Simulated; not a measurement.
## LiCuO2: what changed settings do

The reference input for the program (plane-wave DFT with PAW):

```yaml
crystal:
  lattice:
    - [2.8529081607, -1.3485729266, 0.0]
    - [2.8529081607, 1.3485729266, 0.0]
    - [-2.7086228441, 0.0, 4.8004951112]
  atoms:
    - { symbol: Li, position: [0.0, 0.0, 0.5] }
    - { symbol: Cu, position: [0.0, 0.0, 0.0], spin: 1.0 }
    - { symbol: O, position: [0.42472295, 0.42472295, 0.7478558] }
    - { symbol: O, position: [0.57527705, 0.57527705, 0.2521442] }
basis:
  ecutwfc: 420
kpoints:
  mp_grid: { grid: [6, 6, 4] }
hamiltonian:
  xc: pbe
scf:
  occupations: { method: gaussian, width: 0.1 }
  lower_state_search: "off"
output:
  forces: true
  stress: true
  eigenvalues: true
  populations: true
magnetization:
  spin_polarized: true
```

Command:

```bash
dft run input.yaml --threads 1 --pin off --max-ram 1331MiB --backend cpu --events-out ev --progress --plain --runs-dir out
```

The run converges in 17 SCF iterations on 47 irreducible k-points: pressure 6.33 GPa, largest force 0.311 eV/Å, gap on the sampled k-points 0.43 eV, cell moment 0.00 μB. It warns that the starting moments were lost.

These settings were drawn at random to show what each does; none of the numbers is a converged property of the crystal. Each trial's input is given as a difference from the reference's; energies are extrapolated to zero smearing where there is one, and pressure is positive in compression.

Question: Trial 1 (volume scaled):

```diff
 crystal:
   lattice:
-    - [2.8529081607, -1.3485729266, 0.0]
-    - [2.8529081607, 1.3485729266, 0.0]
-    - [-2.7086228441, 0.0, 4.8004951112]
+    - [2.9270425997, -1.3836163601, 0.0]
+    - [2.9270425997, 1.3836163601, 0.0]
+    - [-2.7790079472, 0.0, 4.9252387034]
   atoms:
-    - { symbol: Cu, position: [0.0, 0.0, 0.0], spin: 1.0 }
+    - { symbol: Cu, position: [0.0, 0.0, 0.0] }
+  symmetry: { time_reversal: false }
 basis:
-  ecutwfc: 420
+  ecutwfc: "16 Ry"
 kpoints:
-  mp_grid: { grid: [6, 6, 4] }
+  mp_grid: { grid: [2, 2, 1] }
 scf:
-  lower_state_search: "off"
+  mixing: { algorithm: broyden, beta: 0.13 }
+  initial_density: { chi_scale: 0, normalization: atom }
+  max_iter: 80
+  convergence: { dr2_threshold: "1e-9 eV" }
 output:
-  populations: true
+accuracy: high
-magnetization:
-  spin_polarized: true
```

What happens?

Answer: The program refuses the input:

```text
Error: inconsistent input (crystal.symmetry.time_reversal, crystal.symmetry.detect): time_reversal: false is refused where crystal.symmetry.detect is not typed false — with detection left on, false cannot take time reversal from the run: detection, or the section that takes its place, decides whether it is kept …
```

Next try, with these keys changed back:

```diff
 crystal:
   lattice:
-    - [2.9270425997, -1.3836163601, 0.0]
-    - [2.9270425997, 1.3836163601, 0.0]
-    - [-2.7790079472, 0.0, 4.9252387034]
+    - [2.8529081607, -1.3485729266, 0.0]
+    - [2.8529081607, 1.3485729266, 0.0]
+    - [-2.7086228441, 0.0, 4.8004951112]
```

The message stays the same; the change is kept.

Next try, with these keys changed back:

```diff
 crystal:
-  symmetry: { time_reversal: false }
```

The run converges in 19 SCF iterations on 3 irreducible k-points: energy 4.19 eV per atom above the reference, pressure 20.52 GPa (unreliable at so low a cutoff), largest force 2.802 eV/Å (unreliable too), gap on the sampled k-points 1.71 eV. It warns that the cutoff lies under the recommended one, 420 eV for these potentials; that the SCF threshold is loose for the stress.

Question: Trial 2:

```diff
 crystal:
   lattice:
-    - [2.8529081607, -1.3485729266, 0.0]
-    - [2.8529081607, 1.3485729266, 0.0]
-    - [-2.7086228441, 0.0, 4.8004951112]
+    - [2.7161769322, -1.2839399197, 0.0]
+    - [2.7161769322, 1.2839399197, 0.0]
+    - [-2.5788067729, 0.0, 4.5704219518]
   atoms:
-    - { symbol: Cu, position: [0.0, 0.0, 0.0], spin: 1.0 }
+    - { symbol: Cu, position: [0.0, 0.0, 0.0] }
 basis:
-  ecutwfc: 420
+  ecutwfc: high
 kpoints:
-  mp_grid: { grid: [6, 6, 4] }
+  mp_grid: { grid: [4, 4, 2] }
 hamiltonian:
-  xc: pbe
+  xc: lda
 scf:
-  lower_state_search: "off"
+  convergence: { dr2_threshold: "1e-10 eV" }
+  max_iter: 95
 output:
-  populations: true
+  dos: { method: smearing }
-magnetization:
-  spin_polarized: true
```

What does the program give?

Answer: The program refuses the input:

```text
Error: YAML parse error: error: line 12 column 12: expected `<number> [<unit>]`, got `high`
```

Next try, with these keys changed back:

```diff
 basis:
-  ecutwfc: high
+  ecutwfc: 420
```

The run converges in 8 SCF iterations on 14 irreducible k-points: pressure 23.41 GPa, largest force 1.696 eV/Å, gap on the sampled k-points 0.77 eV.

Question: Trial 3:

```diff
 crystal:
   atoms:
-    - { symbol: Cu, position: [0.0, 0.0, 0.0], spin: 1.0 }
+    - { symbol: Cu, position: [0.0, 0.0, 0.0] }
 basis:
-  ecutwfc: 420
+  ecutwfc: 550
+  ecutrho_ratio: 5
 kpoints:
-  mp_grid: { grid: [6, 6, 4] }
+  mp_grid: { grid: [1, 2, 3] }
 scf:
-  occupations: { method: gaussian, width: 0.1 }
-  lower_state_search: "off"
+  occupations: { method: methfessel_paxton, width: 0.0064 }
+  eigensolver: { real_solve: false }
+  max_iter: 82
 output:
-  populations: true
-magnetization:
-  spin_polarized: true
```

How does this run end?

Answer: The run converges in 9 SCF iterations on 4 irreducible k-points: energy 362 meV per atom above the reference, pressure 12.76 GPa, largest force 0.456 eV/Å, gap on the sampled k-points 1.04 eV. It warns that the mesh lowers the symmetry.

Question: Trial 4:

```diff
 crystal:
   atoms:
-    - { symbol: Cu, position: [0.0, 0.0, 0.0], spin: 1.0 }
+    - { symbol: Cu, position: [0.0, 0.0, 0.0] }
 kpoints:
-  mp_grid: { grid: [6, 6, 4] }
+  mp_grid: { kspacing: 1.2 }
 scf:
-  occupations: { method: gaussian, width: 0.1 }
-  lower_state_search: "off"
+  occupations: { method: fermi_dirac, width: 0.0029 }
+  mixing: { ndim: -1 }
+  initial_density: { chi_scale: 0, normalization: atom }
+  max_iter: 68
 output:
-  populations: true
-magnetization:
-  spin_polarized: true
```

What happens?

Answer: The program refuses the input:

```text
Error: YAML parse error: error: line 19 column 19: invalid u64
```

Next try, with these keys changed back:

```diff
 scf:
-  mixing: { ndim: -1 }
-  initial_density: { chi_scale: 0, normalization: atom }
```

The run converges in 8 SCF iterations on 8 irreducible k-points: energy 5.97 meV per atom below the reference, pressure 6.28 GPa, largest force 0.325 eV/Å, gap on the sampled k-points 0.68 eV.

Question: Trial 5:

```diff
 crystal:
   atoms:
-    - { symbol: Cu, position: [0.0, 0.0, 0.0], spin: 1.0 }
+    - { symbol: Cu, position: [0.0, 0.0, 0.0] }
 basis:
+  ecutrho_ratio: 8
 kpoints:
-  mp_grid: { grid: [6, 6, 4] }
+  mp_grid: { grid: [2, 2, 1] }
 scf:
-  lower_state_search: "off"
+  max_iter: 20
 output:
-  populations: true
 magnetization:
+  initial_magnetization: 0.0
```

How does this run end?

Answer: The run converges in 9 SCF iterations on 3 irreducible k-points: energy 35.7 meV per atom above the reference, pressure 7.10 GPa, largest force 0.231 eV/Å, gap on the sampled k-points 1.43 eV, cell moment 0.00 μB. It warns that no starting moments were given.

Question: Trial 6 (atoms moved):

```diff
 crystal:
   atoms:
-    - { symbol: Li, position: [0.0, 0.0, 0.5] }
-    - { symbol: Cu, position: [0.0, 0.0, 0.0], spin: 1.0 }
-    - { symbol: O, position: [0.42472295, 0.42472295, 0.7478558] }
-    - { symbol: O, position: [0.57527705, 0.57527705, 0.2521442] }
+    - { symbol: Li, position: [0.0495378367, -0.0144353846, 0.5215873522] }
+    - { symbol: Cu, position: [-0.0107557961, 0.0069112915, -0.0498847039] }
+    - { symbol: O, position: [0.4414582928, 0.3993150989, 0.773161952] }
+    - { symbol: O, position: [0.6125023482, 0.5533395574, 0.2696512448] }
 basis:
-  ecutwfc: 420
+  ecutwfc: 60
 kpoints:
-  mp_grid: { grid: [6, 6, 4] }
+  mp_grid: { grid: [2, 2, 5] }
 hamiltonian:
+  hubbard: { sites: [{ species: Cu, l: d, u: 3.4, j: 0.63 }] }
 scf:
-  lower_state_search: "off"
+  n_extra_bands: 8
+  max_iter: 88
 output:
-  populations: true
-magnetization:
-  spin_polarized: true
```

What happens?

Answer: The run converges in 14 SCF iterations on 12 irreducible k-points: pressure -7573 GPa (unreliable at so low a cutoff), largest force 188.592 eV/Å (unreliable too), no gap. It warns that the cutoff lies under the recommended one, 420 eV for these potentials; that the count of filled bands differs between k-points. Under a U the state reached may not be the lowest.

Question: Trial 7:

```diff
 crystal:
   atoms:
-    - { symbol: Cu, position: [0.0, 0.0, 0.0], spin: 1.0 }
+    - { symbol: Cu, position: [0.0, 0.0, 0.0] }
 basis:
-  ecutwfc: 420
+  ecutwfc: "15 Ry"
 hamiltonian:
-  xc: pbe
+  xc: pbesol
 scf:
-  lower_state_search: "off"
+  max_iter: 30
+  convergence: { dr2_threshold: "1e-8 eV" }
 output:
-  populations: true
-magnetization:
-  spin_polarized: true
```

What happens?

Answer: The run converges in 10 SCF iterations on 47 irreducible k-points: pressure 29.73 GPa (unreliable at so low a cutoff), largest force 4.134 eV/Å (unreliable too), gap on the sampled k-points 0.57 eV. It warns that the cutoff lies under the recommended one, 420 eV for these potentials; that the SCF threshold is loose for the stress.

Question: Trial 8:

```diff
 crystal:
   atoms:
-    - { symbol: Cu, position: [0.0, 0.0, 0.0], spin: 1.0 }
+    - { symbol: Cu, position: [0.0, 0.0, 0.0] }
 basis:
-  ecutwfc: 420
+  ecutwfc: 610
 kpoints:
-  mp_grid: { grid: [6, 6, 4] }
+  mp_grid: { grid: [3, 1, 5] }
 scf:
-  occupations: { method: gaussian, width: 0.1 }
-  lower_state_search: "off"
+  occupations: { method: gaussian, width: 0.009 }
 output:
-  populations: true
-magnetization:
-  spin_polarized: true
```

What happens?

Answer: The run converges in 9 SCF iterations on 8 irreducible k-points: energy 369 meV per atom above the reference, pressure 13.36 GPa, largest force 0.601 eV/Å, gap on the sampled k-points 0.44 eV. It warns that the mesh lowers the symmetry.